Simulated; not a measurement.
The system is AgCl (Chlorargyrite).

```
Ag Cl
1.0
     0.00000    2.73500    2.73500
     2.73500    0.00000    2.73500
     2.73500    2.73500    0.00000
Ag Cl
1 1
Direct
  0.00000 0.00000 0.00000
  0.50000 0.50000 0.50000
```

Base run:

- Program: an electronic-structure code
- Functional: r2SCAN
- Potentials or basis: all-electron LAPW, scalar-relativistic
- Cutoff: 217 eV (chosen from the basis error)
- Basis error allowed: 0.001 eV/atom
- k mesh: 8 × 8 × 8
- Occupations: fermi-dirac, width 0.05 eV
- Spin: no spin polarisation

Its results: band gap on the k mesh 1.48 eV, indirect (least direct gap 3.90 eV); pressure 2.3 GPa.

Task: The run is repeated on the same cell with these changes: functional from r2SCAN to LDA. What comes out?

Result: Band gap on the k mesh 0.61 eV, indirect (least direct gap 3.09 eV); pressure -3.8 GPa.

r2SCAN gives the wider gap, since meta-GGAs in the generalised Kohn-Sham scheme recover part of the derivative discontinuity.

Wall time of the runs with 2 atoms in the input: r2SCAN band structure, 10 s; LDA band structure, 12 s. They ran on one thread of AMD EPYC 7R43 (Zen 3). The times give a sense of scale, and aren't a controlled comparison. The hosts were shared, so the times are rough. The program was a development build.
